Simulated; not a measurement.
rocksalt-structured PaO: a workflow

**What was measured.** A cell as deposited of cubic PaO (space group Fm-3m), temperature not stated, from the Crystallography Open Database (1975), has a = 4.923 Å and 14.91 Å³/atom.

Level of theory: DFT, PBE+U (U_eff = 3 eV on Pa 5f), scalar-relativistic, collinear spin; plane waves to 420 eV with PAW datasets, 10×10×10 k-mesh, Gaussian smearing of 0.05 eV. The datasets are the program's generated set soft_2.

The start was a prototype's sites filled with these elements; the Crystallography Open Database holds the compound in this structure.

The start, 8 % over the database's volume:

```xyz
2
Lattice="0.0000 2.5253 2.5253 2.5253 0.0000 2.5253 2.5253 2.5253 0.0000" Properties=species:S:1:pos:R:3 pbc="T T T"
Pa    2.5253    2.5253    2.5253
O     0.0000    0.0000    0.0000
```

Moments typed, the run going on from the state of an earlier one (μB, in the order of the atoms): 2.0, 0.0.

The steps in volume:

| run | level | k-mesh | kind | V (Å³/atom) | P (GPa) | E − E(final) (meV/atom) | gap on the mesh (eV) | largest moment (μB) |
| --- | --- | --- | --- | --- | --- | --- | --- | --- |
| 1 | PBE+U | 10×10×10 | fixed cell | 16.10 | -1.3 | 0.7 | metal | 0.88 |
| 2 | PBE+U | 10×10×10 | fixed cell | 15.97 | -0.1 | 0.0 | metal | 0.87 |

Cell and atoms are those of this level's equilibrium.

The final structure (symmetry read at 0.01 Å). It takes space group Fm-3m (No. 225, cubic). Conventional cell: a = 5.036 Å, b = 5.036 Å, c = 5.036 Å, α = 90.00°, β = 90.00°, γ = 90.00°. Around Pa (site symmetry m-3m) lie 6 O at 2.52 Å. Around O (site symmetry m-3m) lie 6 Pa at 2.52 Å. (Neighbours are counted to 15 % beyond the shortest distance.)

| atom | site | symmetry | x | y | z |
| --- | --- | --- | --- | --- | --- |
| Pa | 4b | m-3m | 0.5000 | 0.0000 | 0.0000 |
| O | 4a | m-3m | 0.0000 | 0.0000 | 0.0000 |

The electronic state has lower symmetry than the lattice and leaves a non-hydrostatic stress of up to 5.7 GPa in this cell.

Of 6 converged starts of the open shells, 5 reached the lowest state found; the highest ended 192 meV/atom above it. Among 5 magnetic starts the lowest energy, to 0.5 meV/atom, came from: antiferromagnetic, doubled cell, propagation vector (0, 0, 1/2). The next state (small parallel starting moments) lies 1.0 meV/atom higher. At the final geometry the gap, band path included, is zero (metallic) and the site spin moments are Pa 0.87 μB. The equation of state gives B0 = 156 GPa. 

**Comparison.** The computed cell (5.036 Å, 15.97 Å³/atom) differs from the database's by +7.1 % in volume, about +2.3 % in length. A miss this large is the U's doing: it overlocalises f electrons that bond in the real crystal. Spin–orbit coupling, left out, also moves the volume of such heavy elements' compounds.

With a Hubbard U or exact exchange the result depends on the state in which the open shell ends, and a lower one can't be excluded. No spin–orbit coupling, a notable omission for heavy elements. The order of the orbitals lowers the symmetry, along an axis that is one of several equivalent ones. Site moments are of spin, integrated over atomic spheres. Outside insulating oxides and halides a U of this size tends to overlocalise the f electrons and swell the cell by several per cent or more; the magnetism that it makes in a metal isn't a prediction either.

Timing: 20 of the runs behind this (inputs of 2 to 4 atoms) needed 3.3 to 62 s of wall time each (median 12 s), on 2 threads (processor not recorded). The program was a development build.
